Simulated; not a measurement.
Crystal: CsAuBr3.

```
CELL_PARAMETERS angstrom
-3.87960 3.87960 5.65395
3.87960 -3.87960 5.65395
3.87960 3.87960 -5.65395
ATOMIC_POSITIONS crystal
Au 0.50000 0.50000 0.00000
Au 0.00000 0.00000 0.00000
Cs 0.25000 0.75000 0.50000
Cs 0.75000 0.25000 0.50000
Br 0.28780 0.28780 0.00000
Br 0.71220 0.71220 0.00000
Br 0.77800 0.22200 0.00000
Br 0.77800 0.77800 0.55600
Br 0.22200 0.77800 0.00000
Br 0.22200 0.22200 0.44400
```

* Program: an electronic-structure code
* Task: relaxation of cell and atoms
* Functional: r2SCAN
* Potentials or basis: built-in PAW
* Cutoff: 500 eV (not typed: the program's choice for these potentials)
* k mesh: 5 × 5 × 5
* Occupations: fermi-dirac, width 0.05 eV
* Spin: no spin polarisation

At the start: volume 34.04 Å³/atom.

Q: Where does the relaxation end?

A: It ends after 5 steps and the volume is 34.90 Å³/atom (+2.5 %); space group I4/mmm (No. 139, to 0.05 Å).

Step by step:
```csv
step,energy change (eV),largest force (eV/Å),volume (Å³)
1,0.0000,0.5617,340.40
2,-0.0828,0.1161,348.77
3,-0.0863,0.0210,348.66
4,-0.0865,0.0049,349.04
5,-0.0876,0.0048,349.04
```

Final structure:
```
Au Cs Br
1.0
    -3.89892    3.89892    5.74010
     3.89892   -3.89892    5.74010
     3.89892    3.89892   -5.74010
Au Cs Br
2 2 6
Cartesian
  0.0000 0.0000 5.7401
  0.0000 0.0000 0.0000
  3.8989 0.0000 2.8701
  0.0000 3.8989 2.8701
  0.0000 0.0000 3.2980
  0.0000 0.0000 8.1822
  -2.1374 2.1374 5.7401
  2.1374 2.1374 5.7401
  2.1374 -2.1374 5.7401
  1.7615 1.7615 0.0000
```

Caveat: the plane-wave basis is chosen anew once the cell has moved, so the energies of steps on either side of that aren't comparable; the PAW data sets come from PBE, with cores solved anew for the run's functional, which leaves a small shift of forces and pressure.

Timing: the r2SCAN cell relaxation behind this (10 atoms in its input) needed 49 s (wall time) on 4 threads of AMD EPYC 7R13 (Zen 3), with a peak memory of 2 GiB. The command was `dft run input.yaml --threads 4 --pin off --max-ram 11264MiB --backend cpu --events-out ev --progress --plain --runs-dir out`. The host was shared with other jobs. The program was a development build.
